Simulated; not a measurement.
Geometry optimisation: input, command and trajectory.

```yaml
crystal:
  lattice:
    - [4.3224591314, 0.0, 0.0]
    - [-2.1612295657, 3.7433594147, 0.0]
    - [0.0, 0.0, 5.1470399387]
  atoms:
    - { symbol: Sr, position: [0.3333333333, 0.6666666667, -0.0003550322] }
    - { symbol: Ga, position: [0.0, 0.0, 0.5575746348] }
    - { symbol: Ge, position: [0.6666666667, 0.3333333333, 0.4363975281] }
    - { symbol: H, position: [0.0, 0.0, 0.9049828693] }
basis:
  ecutwfc: 420
kpoints:
  mp_grid: { grid: [9, 9, 8] }
hamiltonian:
  xc: pbe
scf:
  occupations: { method: gaussian, width: 0.02 }
output:
  forces: true
  stress: true
  eigenvalues: true
relax:
  adjacent_minimum: "off"
  f_tol: 0.01
  max_steps: 30
  cell: { stress_tol: 0.1, fix: [volume] }
```

```bash
dft run input.yaml --threads 1 --pin off --max-ram 2560MiB --backend cpu --events-out ev --progress --plain --runs-dir out
```

All numbers below come from DFT PBE, scalar-relativistic, plane waves, PAW.

The volume is held at 1.06 times that of the relaxed cell.

Of 7 frames 6 are shown, positions in Å and forces in eV/Å; the SCF threshold varies from step to step. Steps run on the plane waves of an earlier cell, with a Pulay correction in the pressure. The basis is chosen afresh for the last frame, the zero of the energies, and at times for earlier ones too; energy and pressure step there, also at an unchanged geometry. The mark taken_back stands on steps that the optimiser undid.

```xyz
4
Lattice="4.3225 0.0000 0.0000 -2.1612 3.7434 0.0000 0.0000 0.0000 5.1470" Properties=species:S:1:pos:R:3:forces:R:3 pbc="T T T" step=1 free_energy_over_end_meV_per_atom=0.33 pressure_GPa=-2.43
Sr    0.0000    2.4956   -0.0018    0.0000    0.0000   -0.0020
Ga    0.0000    0.0000    2.8699    0.0000    0.0000    0.0395
Ge    2.1612    1.2478    2.2462    0.0000    0.0000    0.0107
H     0.0000    0.0000    4.6580    0.0000    0.0000   -0.0482
4
Lattice="4.3068 0.0000 0.0000 -2.1534 3.7298 0.0000 0.0000 0.0000 5.1845" Properties=species:S:1:pos:R:3:forces:R:3 pbc="T T T" step=2 free_energy_over_end_meV_per_atom=0.06 pressure_GPa=-2.24
Sr    0.0000    2.4865   -0.0075    0.0000    0.0000    0.0278
Ga    0.0000    0.0000    2.9007    0.0000    0.0000   -0.0334
Ge    2.1534    1.2433    2.2693    0.0000    0.0000    0.0061
H     0.0000    0.0000    4.6808    0.0000    0.0000   -0.0005
4
Lattice="4.3037 0.0000 0.0000 -2.1519 3.7271 0.0000 0.0000 0.0000 5.1920" Properties=species:S:1:pos:R:3:forces:R:3 pbc="T T T" step=3 free_energy_over_end_meV_per_atom=0.25 pressure_GPa=-2.21 taken_back
Sr    0.0000    2.4848    0.0242    0.0000    0.0000   -0.0604
Ga    0.0000    0.0000    2.8946    0.0000    0.0000    0.0289
Ge    2.1519    1.2424    2.2639    0.0000    0.0000    0.0343
H     0.0000    0.0000    4.6747    0.0000    0.0000   -0.0027
4
Lattice="4.3079 0.0000 0.0000 -2.1540 3.7308 0.0000 0.0000 0.0000 5.1818" Properties=species:S:1:pos:R:3:forces:R:3 pbc="T T T" step=4 free_energy_over_end_meV_per_atom=0.09 pressure_GPa=-2.24 taken_back
Sr    0.0000    2.4872   -0.0019    0.0000    0.0000    0.0125
Ga    0.0000    0.0000    2.8905    0.0000    0.0000    0.0224
Ge    2.1540    1.2436    2.2784    0.0000    0.0000   -0.0482
H     0.0000    0.0000    4.6712    0.0000    0.0000    0.0133
4
Lattice="4.3076 0.0000 0.0000 -2.1538 3.7305 0.0000 0.0000 0.0000 5.1826" Properties=species:S:1:pos:R:3:forces:R:3 pbc="T T T" step=5 free_energy_over_end_meV_per_atom=0.01 pressure_GPa=-2.25
Sr    0.0000    2.4870   -0.0025    0.0000    0.0000    0.0125
Ga    0.0000    0.0000    2.8962    0.0000    0.0000   -0.0102
Ge    2.1538    1.2435    2.2687    0.0000    0.0000    0.0005
H     0.0000    0.0000    4.6773    0.0000    0.0000   -0.0029
4
Lattice="4.3085 0.0000 0.0000 -2.1543 3.7313 0.0000 0.0000 0.0000 5.1804" Properties=species:S:1:pos:R:3:forces:R:3 pbc="T T T" step=7 free_energy_over_end_meV_per_atom=0.00 pressure_GPa=-2.26
Sr    0.0000    2.4875    0.0021    0.0000    0.0000    0.0001
Ga    0.0000    0.0000    2.8932    0.0000    0.0000   -0.0016
Ge    2.1543    1.2438    2.2671    0.0000    0.0000    0.0001
H     0.0000    0.0000    4.6730    0.0000    0.0000    0.0014
```

The run took 91 s on 1 thread of Intel(R) Xeon(R) Platinum 8488C (Sapphire Rapids), with other jobs on the host, peak memory 0.48 GiB.